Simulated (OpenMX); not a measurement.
# SnP (Fm-3m) in OpenMX: notebook

One crystal, SnP, is run at these levels: PBE; tasks: single point.

All numbers are computed with OpenMX 3.8.5; they aren't measurements. Logs are shortened: lines on timing, memory, paths and dates and some standing lists are left out, and cuts for length are marked.

## Step 1: The undisturbed crystal

The structure is cubic, space group Fm-3m (No. 225). The conventional cell has a = 5.559 Å, b = 5.559 Å, c = 5.559 Å, α = 90.00°, β = 90.00°, γ = 90.00°. Sn (site symmetry m-3m) has 6 P at 2.78 Å as nearest neighbours. Around P (site symmetry m-3m) lie 6 Sn at 2.78 Å.

The cell comes from a database or a generator and needn't be the stable form of this composition.

## Step 2: Single point, PBE (atoms moved at random, drawn with an rms of 0.05 Å)

The input, SnP.dat:

```
System.CurrrentDirectory             ./
System.Name                          SnP
DATA.PATH                            ./DFT_DATA13
level.of.stdout                      1
level.of.fileout                     0
Species.Number                       2
<Definition.of.Atomic.Species
  Sn  Sn7.0-s2p1d1           Sn_PBE13
  P   P7.0-s1p1d1            P_PBE13
Definition.of.Atomic.Species>

Atoms.Number                         2
Atoms.SpeciesAndCoordinates.Unit     FRAC
<Atoms.SpeciesAndCoordinates
    1  Sn    0.5004930000    0.4969460000    0.4955880000   7.000  7.000
    2  P    -0.0145300000    0.0202640000    0.0059150000   2.500  2.500
Atoms.SpeciesAndCoordinates>

Atoms.UnitVectors.Unit               Ang
<Atoms.UnitVectors
     0.0000000000    2.7793363473    2.7793363473
     2.7793363473    0.0000000000    2.7793363473
     2.7793363473    2.7793363473    0.0000000000
Atoms.UnitVectors>

scf.XcType                           GGA-PBE
scf.SpinPolarization                 off
scf.ElectronicTemperature            580.226
scf.energycutoff                     260.0
scf.maxIter                          100
scf.EigenvalueSolver                 band
scf.Kgrid                            9 9 9
scf.Mixing.Type                      rmm-diisk
scf.Init.Mixing.Weight               0.05
scf.Min.Mixing.Weight                0.001
scf.Max.Mixing.Weight                0.3
scf.Mixing.History                   25
scf.Mixing.StartPulay                8
scf.criterion                        1.0e-8
scf.stress.tensor                    on
MD.Type                              nomd
```

Potentials or basis: OpenMX 2013 PBE set, Sn7.0-s2p1d1, P7.0-s1p1d1, grid cutoff 260 Ry.

On the command line:

```console
> openmx SnP.dat -nt 1 > SnP.std
```

SnP.out:

```text
Required cutoff energy (Ryd) for 3D-grids = 260.0000
      Used cutoff energy (Ryd) for 3D-grids = 274.7774, 274.7774, 274.7774
  Num. of grids of a-, b-, and c-axes = 32, 32, 32

  Num.Grid1.    32
  Num.Grid2.    32
  Num.Grid3.    32

  Cell_Volume =    289.767600207789 (Bohr^3)
  GridVol     =      0.008843005377 (Bohr^3)
  Cell vectors (bohr) of the grid cell (gtv)
    gtv_a =  0.000000000000,  0.164130753953,  0.164130753953
    gtv_b =  0.164130753953,  0.000000000000,  0.164130753953
    gtv_c =  0.164130753953,  0.164130753953,  0.000000000000
    |gtv_a| =  0.232115938243
    |gtv_b| =  0.232115938243
    |gtv_c| =  0.232115938243

***********************************************************

***********************************************************
                  SCF history at MD= 1
***********************************************************

   SCF=   1  NormRD=  1.000000000000  Uele= -12.442779951283
   SCF=   2  NormRD=  0.447102966251  Uele= -12.476635158738
   SCF=   3  NormRD=  0.393840558658  Uele= -12.510821466278
   SCF=   4  NormRD=  0.187914466622  Uele= -12.648785781040
   SCF=   5  NormRD=  0.095281249688  Uele= -12.727995292353
   SCF=   6  NormRD=  0.057851166173  Uele= -12.769790880696
   SCF=   7  NormRD=  0.038935070813  Uele= -12.793605209319
   SCF=   8  NormRD=  0.027185130442  Uele= -12.808092314556
   SCF=   9  NormRD=  0.003265630962  Uele= -12.834365071185
   SCF=  10  NormRD=  0.000150357223  Uele= -12.836699298627
   SCF=  11  NormRD=  0.000011954954  Uele= -12.836498425176
   SCF=  12  NormRD=  0.000002596853  Uele= -12.836492452632
   SCF=  13  NormRD=  0.000000672125  Uele= -12.836492250635
   SCF=  14  NormRD=  0.000000012166  Uele= -12.836492029643
   SCF=  15  NormRD=  0.000000000732  Uele= -12.836492026806

***********************************************************
        Total energy (Hartree) at MD = 1
***********************************************************

  Uele.        -12.836492026806

  Ukin.         53.418424240310
  UH0.        -797.275420057193
  UH1.           0.008823881604
  Una.         -40.870794745683
  Unl.         -10.849203348109
  Uxc0.         -7.339800760217
  Uxc1.         -7.339800760217
  Ucore.       732.349282711867
  Uhub.          0.000000000000
  Ucs.           0.000000000000
  Uzs.           0.000000000000
  Uzo.           0.000000000000
  Uef.           0.000000000000
  UvdW           0.000000000000
  Utot.        -77.898488837639

  Note:
[... 19 lines left out ...]
  (see also PRB 72, 045121(2005) for the energy contributions)

  Chemical potential (Hartree)      -0.150999262588

***********************************************************
           Eigenvalues (Hartree) of SCF KS-eq.
***********************************************************

   Chemical Potential (Hatree) =  -0.15099926258767
   Number of States            =  18.99999999999994
   Eigenvalues
              Up-spin           Down-spin

   kloop=0
   k1=  -0.44444 k2=  -0.44445 k3=  -0.44444

    1   -0.96348732954642  -0.96348732954642
    2   -0.96337195583538  -0.96337195583538
    3   -0.96192772419737  -0.96192772419737
    4   -0.96102593332769  -0.96102593332769
    5   -0.96102385983377  -0.96102385983377
    6   -0.55994851909780  -0.55994851909780
[... 8 lines left out ...]
   15    0.26807985746833   0.26807985746833
   16    0.31011337528559   0.31011337528559
   [... 3 higher levels ...]

   kloop=1
   k1=  -0.44444 k2=  -0.44445 k3=  -0.33333

    1   -0.96361841699735  -0.96361841699735
    2   -0.96325759099558  -0.96325759099558
    3   -0.96195211469520  -0.96195211469520
    4   -0.96126273147243  -0.96126273147243
    5   -0.96105417094244  -0.96105417094244
    6   -0.56546983790218  -0.56546983790218
[... 8 lines left out ...]
   15    0.27978574440526   0.27978574440526
   16    0.32809215921407   0.32809215921407
   [... 3 higher levels ...]

   [... 362 further k-points ...]

   kloop=364
   k1=   0.00000 k2=  -0.00000 k3=   0.00000

    1   -0.96309197370988  -0.96309197370988
    2   -0.96297959199266  -0.96297959199266
    3   -0.96238501760701  -0.96238501760701
    4   -0.96237448981027  -0.96237448981027
    5   -0.96230395294625  -0.96230395294625
    6   -0.64520216386196  -0.64520216386196
[... 8 lines left out ...]
   15    0.12625456220326   0.12625456220326
   16    0.12738055905333   0.12738055905333
   [... 3 higher levels ...]

***********************************************************
                   Mulliken populations
***********************************************************

  Total spin moment (muB)   0.000000000

                    Up spin      Down spin     Sum           Diff
      1   Sn      6.721679971  6.721679971  13.443359942   0.000000000
      2    P      2.778320029  2.778320029   5.556640058   0.000000000

 Sum of MulP: up   =     9.50000 down          =     9.50000
              total=    19.00000 ideal(neutral)=    19.00000

  Decomposed Mulliken populations

    1   Sn          Up spin      Down spin     Sum           Diff
            multiple
  s           0    0.766025216  0.766025216   1.532050432   0.000000000
   sum over m      0.766025216  0.766025216   1.532050432   0.000000000
  s           1   -0.008102923 -0.008102923  -0.016205846   0.000000000
   sum over m     -0.008102923 -0.008102923  -0.016205846   0.000000000
   sum over m+mul  0.757922293  0.757922293   1.515844585   0.000000000
  px          0    0.323569161  0.323569161   0.647138323   0.000000000
  py          0    0.322140849  0.322140849   0.644281698   0.000000000
  pz          0    0.322201793  0.322201793   0.644403586   0.000000000
   sum over m      0.967911803  0.967911803   1.935823607   0.000000000
   sum over m+mul  0.967911803  0.967911803   1.935823607   0.000000000
  d3z^2-r^2   0    0.998564537  0.998564537   1.997129075   0.000000000
  dx^2-y^2    0    0.998544537  0.998544537   1.997089075   0.000000000
  dxy         0    0.999572029  0.999572029   1.999144059   0.000000000
  dxz         0    0.999571047  0.999571047   1.999142094   0.000000000
  dyz         0    0.999593724  0.999593724   1.999187448   0.000000000
   sum over m      4.995845875  4.995845875   9.991691750   0.000000000
   sum over m+mul  4.995845875  4.995845875   9.991691750   0.000000000

    2    P          Up spin      Down spin     Sum           Diff
            multiple
  s           0    0.901757465  0.901757465   1.803514929   0.000000000
   sum over m      0.901757465  0.901757465   1.803514929   0.000000000
   sum over m+mul  0.901757465  0.901757465   1.803514929   0.000000000
  px          0    0.586622494  0.586622494   1.173244988   0.000000000
  py          0    0.585482727  0.585482727   1.170965453   0.000000000
  pz          0    0.585517763  0.585517763   1.171035526   0.000000000
   sum over m      1.757622984  1.757622984   3.515245967   0.000000000
   sum over m+mul  1.757622984  1.757622984   3.515245967   0.000000000
  d3z^2-r^2   0    0.042724686  0.042724686   0.085449372   0.000000000
  dx^2-y^2    0    0.042604438  0.042604438   0.085208876   0.000000000
  dxy         0    0.011261238  0.011261238   0.022522475   0.000000000
  dxz         0    0.011267087  0.011267087   0.022534174   0.000000000
  dyz         0    0.011082132  0.011082132   0.022164263   0.000000000
   sum over m      0.118939580  0.118939580   0.237879161   0.000000000
   sum over m+mul  0.118939580  0.118939580   0.237879161   0.000000000

***********************************************************
       xyz-coordinates (Ang) and forces (Hartree/Bohr)
***********************************************************

<coordinates.forces
  2
    1    Sn     2.75859   2.76844   2.77222   0.003640507811 -0.000568307625  0.000529033101
    2     P     0.07276   2.75539   2.79527  -0.003788475648  0.000523731822 -0.000807376188
coordinates.forces>

***********************************************************
       Fractional coordinates of the final structure
***********************************************************

     1     Sn     0.50049300000000   0.49694600000000   0.49558800000000
     2      P     0.98547000000000   0.02026400000000   0.00591500000000
```

Wall time 25 s (1 thread of Arm Neoverse V1, shared host); peak memory 0.28 GiB.

The run converged, but some of its settings lie outside the range that counts as converged, so its numbers aren't taken as properties of the crystal.

What came out:

* Free energy: -2119.7367 eV
* Pressure: 5.1 GPa
* Largest force: 0.201 eV/Å
* Band gap on the k mesh: none (metal or under the smearing width)
* Mulliken charges: Sn +0.56; P -0.56 e

Caveat: Mulliken charges move with the basis; the real-space grid is coarse for these elements, which adds noise of up to some 20 meV/atom to energies and shifts forces, pressures and volumes; the basis of atomic orbitals isn't converged, which shifts pressures, moduli and gaps.

## Step 3: Single point, PBE (atoms moved at random, drawn with an rms of 0.05 Å)

SnP.dat, as its differences from that of step 2:

```diff
@@ -4,7 +4,7 @@
 level.of.stdout                      1
-level.of.fileout                     0
+level.of.fileout                     1
 Species.Number                       2
 <Definition.of.Atomic.Species
-  Sn  Sn7.0-s2p1d1           Sn_PBE13
-  P   P7.0-s1p1d1            P_PBE13
+  Sn  Sn7.0-s3p2d1           Sn_PBE13
+  P   P7.0-s2p2d1            P_PBE13
 Definition.of.Atomic.Species>
```

Potentials or basis: OpenMX 2013 PBE set, Sn7.0-s3p2d1, P7.0-s2p2d1, grid cutoff 260 Ry.

On the command line:

```console
> openmx SnP.dat -nt 1 > SnP.std
```

It took 39 s on 1 thread of Arm Neoverse V1, shared host; peak memory 0.31 GiB.

Results (log left out):

- Free energy: -2119.9931 eV
- Pressure: 1.6 GPa
- Largest force: 0.186 eV/Å
- Band gap on the k mesh: none (metal or under the smearing width)
- Mulliken charges: Sn +0.47; P -0.47 e

Forces on the atoms (eV/Å):
```
Sn   0.174 -0.028  0.025
P   -0.181  0.025 -0.039
```

Levels at points of the mesh, in eV from the Fermi level:
| k point | band 5 | band 6 | band 7 | band 8 | band 9 | band 10 | band 11 | band 12 | band 13 | band 14 |
| --- | --- | --- | --- | --- | --- | --- | --- | --- | --- | --- |
| (0.00, 0.00, 0.00) | -21.77 | -13.39 | -1.97 | -1.45 | -1.42 | -1.42 | 5.65 | 5.67 | 5.85 | 7.31 |

Caveat: Mulliken charges move with the basis; the real-space grid is coarse for these elements, which adds noise of up to some 20 meV/atom to energies and shifts forces, pressures and volumes; the basis of atomic orbitals isn't converged, which shifts pressures, moduli and gaps.

## Step 4: The reference run

An earlier run on the cell as given: functional PBE; potentials or basis OpenMX 2013 PBE set, Sn7.0-s3p2d2, P7.0-s2p2d1f1, grid cutoff 260 Ry; k mesh 9 × 9 × 9; occupations fermi-dirac, width 0.05 eV; no spin polarisation.

* Pressure: 2.8 GPa
* Band gap on the k mesh: none (metal or under the smearing width)
* Mulliken charges: Sn +0.35; P -0.35 e
